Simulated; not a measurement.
**WS2 (Tungstenite): the effect of functional**

The system is WS2 (Tungstenite).

```
W S
1.0
     3.18000    0.00000    0.00000
    -1.59000    2.75396    0.00000
     0.00000    0.00000   12.50000
W S
2 4
Cartesian
  1.5900 0.9180 9.3750
  0.0000 1.8360 3.1250
  1.5900 0.9180 4.6875
  0.0000 1.8360 10.9375
  1.5900 0.9180 1.5625
  0.0000 1.8360 7.8125
```

Alike in all runs:

| Property | Result |
| --- | --- |
| Program | unnamed code |
| Task | band structure |
| Potentials or basis | all-electron LAPW, scalar-relativistic |
| Basis error allowed | 0.002 eV/atom |
| k mesh | 10 × 10 × 3 |
| Occupations | fermi-dirac, width 0.05 eV |
| Spin | no spin polarisation |

```tsv
functional	cutoff	gap on the mesh (eV)	pressure (GPa)	largest force (eV/Å)
PBEsol	259 eV (chosen from the basis error)	?	?	?
LDA	260 eV (chosen from the basis error)	1.04	-5.6	0.36
r2SCAN	259 eV (chosen from the basis error)	1.23	0.3	0.11
```

Q: What does the run with functional PBEsol give?

A: gap on the mesh 1.08 eV; pressure -2.7 GPa; largest force 0.15 eV/Å.

Caveats: spin-orbit coupling is left out, which moves the levels of the heavy elements; this functional lacks dispersion, which binds the layers, so the pressure and a relaxed spacing across them are unreliable (some runs).

A k mesh can miss the band edges.

Runs at the PBE level aren't shown here.

Wall times with 6 atoms in the input: PBEsol band structure, 29 s; LDA band structure, 31 s; r2SCAN band structure, 33 s. They ran on 4 threads of Arm Neoverse V2. Launch command: `dft run input.yaml --threads 4 --pin off --max-ram 12288MiB --backend cpu --events-out ev --progress --plain --runs-dir out`. Each time covers all that its run computed. The hosts were shared, and the program was a development build.
